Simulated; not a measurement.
Crystal: ZrO2.

```xyz
9
Lattice="5.4206 0.0000 0.0000 -1.9381 5.0684 0.0000 -1.7099 -2.4858 4.8866" Properties=species:S:1:pos:R:3 pbc="T T T"
Zr    2.7103    0.0000    0.0000
Zr    1.2618    2.8994    2.4417
Zr    0.5109   -0.3168    2.4449
O    -0.2266    3.6168    1.1261
O     4.1879   -0.5494    1.3953
O     0.0888    1.3992    3.4798
O    -2.4152    3.1320    3.4912
O     1.6838    1.1833    1.4068
O     1.9992   -1.0342    3.7605
```

The cell comes from a database or a generator and needn't be the stable form of this composition.

Base run:

* Program: an electronic-structure code
* Functional: PBE
* Potentials or basis: built-in PAW
* Cutoff: 420 eV (not typed: the program's choice for these potentials)
* k mesh: 6 × 6 × 6
* Occupations: fermi-dirac, width 0.05 eV
* Spin: no spin polarisation
* Hubbard terms: Zr d U = 1 eV

Its results: band gap on the k mesh 4.23 eV, indirect (least direct gap 4.62 eV); pressure 3.2 GPa; largest force 0.179 eV/Å.

Question: The run is repeated on the same cell with these changes: hubbard terms from Zr d U = 1 eV to none; hubbard projectors from ortho-atomic (the default) to none. What comes out?

Answer: Band gap on the k mesh 4.07 eV, indirect (least direct gap 4.45 eV); pressure 2.4 GPa; largest force 0.163 eV/Å.

The U term pushes filled and empty states of the shell apart.

Wall times with 9 atoms in the input: PBE band structure, 16 s; PBE+U band structure, 18 s. They ran on 4 threads of Arm Neoverse V2. Launch command: `dft run input.yaml --threads 4 --pin off --max-ram 11264MiB --backend cpu --events-out ev --progress --plain --runs-dir out`. This isn't a like-for-like benchmark. The hosts were shared, and the program was a development build.
